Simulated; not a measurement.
## Si under changes of volume

One of the cells (20.126 Å³/atom); the others are scaled copies at fixed shape and fractional positions:

```xyz
4
Lattice="3.8313 0.0000 0.0000 -1.9157 3.3180 0.0000 0.0000 0.0000 6.3326" Properties=species:S:1:pos:R:3 pbc="T T T"
Si    1.9157    1.1060    5.9336
Si    0.0000    2.2120    2.7673
Si    1.9157    1.1060    3.5653
Si    0.0000    2.2120    0.3990
```

This isn't the form of Si at room conditions, which is diamond.

* Program: an electronic-structure code
* Functional: r2SCAN
* Potentials or basis: all-electron LAPW, scalar-relativistic
* Cutoff: 197 eV (chosen from the basis error)
* Basis error allowed: 0.002 eV/atom
* k mesh: 8 × 8 × 4
* Occupations: fermi-dirac, width 0.05 eV
* Spin: no spin polarisation

```csv
volume (Å³/atom),energy over the lowest point (meV/atom),pressure (GPa),gap on the mesh (eV),largest force (eV/Å)
18.918,?,?,?,?
19.321,11.45,4.5,0.51,0.013
19.723,3.01,2.3,0.56,0.004
20.126,0.00,0.2,0.60,0.004
20.528,1.88,-1.6,0.64,0.012
20.931,8.22,-3.3,0.68,0.019
21.333,18.49,-4.8,0.72,0.026
```

Q: What does the run at 18.918 Å³/atom give?

A: Energy over the lowest point 25.91 meV/atom; pressure 7.1 GPa; gap on the mesh 0.46 eV; largest force 0.023 eV/Å.

Worked out: A Birch-Murnaghan fit of order 3 (a polynomial in V^(-2/3)) to the other rows has its minimum at 20.16 Å³/atom with B0 = V·E''(V) = 97 GPa and B' = 4.2 at fixed shape and positions, which overstates the stiffness. It gives 25.97 meV/atom at 18.918 Å³/atom, against the run's 25.91, and -dE/dV = 7.1 GPa, against 7.1. A straight line through the other rows of the gap, of slope 2.09 eV per unit of ln V, extrapolates to 0.47 eV, against the run's 0.46.

Energies are extrapolated to zero smearing.

A mesh can miss the band edges.

Run times: 7 timed runs behind this (r2SCAN single point; inputs of 4 atoms) needed 5.2 to 5.5 s of wall time each (median 5.3 s), on 2 threads of Arm Neoverse V1. Launch command: `dft run input.yaml --threads 2 --pin off --max-ram 8192MiB --backend cpu --events-out ev --progress --plain --runs-dir out`. The hosts were shared, so the times are rough. The program was a development build.
